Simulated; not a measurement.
Runs of the program on CSO. It takes space group Cm (No. 8, monoclinic). The conventional cell has a = 5.201 Å, b = 7.256 Å, c = 4.245 Å, α = 90.00°, β = 102.67°, γ = 90.00°. Around S (site symmetry m) lie 1 C at 1.56 Å. Around O (site symmetry m) lie 1 C at 1.18 Å. C (site symmetry m) is surrounded by 1 O at 1.18 Å. The cell comes from a database or a generator and needn't be the stable form of this composition.

```csv
task,level,cutoff (eV),gap on the mesh (eV),pressure (GPa),V0 of scaled cells (Å³/atom),B0 (GPa),largest force (eV/Å)
equation of state,PBEsol,-,-,-,(b),63,-
equation of state,LDA,-,-,-,25.14,66,-
band structure,r2SCAN,786,5.37,-1.7,-,-,1.69
band structure,LDA,790,4.78,-2.2,-,-,(a)
equation of state,r2SCAN,-,-,-,25.35,67,-
```

Alike in all rows: potentials or basis all-electron LAPW, scalar-relativistic; no spin polarisation; cell as given; k mesh 7 × 7 × 7; smearing fermi-dirac 0.05 eV; basis error allowed 0.002 eV/atom.

Task: Fill in the values left out.

Result: (a) 1.40; (b) 25.78.

Caveats: the cell was scaled at fixed shape and fractional positions, which overstates the stiffness of a crystal with free parameters, most of all of layers and chains (some runs); forces of over 1 eV/Å show positions far from the minimum, so gaps and moduli don't describe the material at rest (some runs).

Wall times with 3 atoms in the input: LDA band structure, 2.7 min; r2SCAN band structure, 2.8 min; PBEsol equation of state, 16 min; LDA equation of state, 17 min; r2SCAN equation of state, 17 min. They ran on 2 threads of Arm Neoverse V1 or Arm Neoverse V2. The times give a sense of scale, and aren't a controlled comparison. The hosts were shared, and the program was a development build.
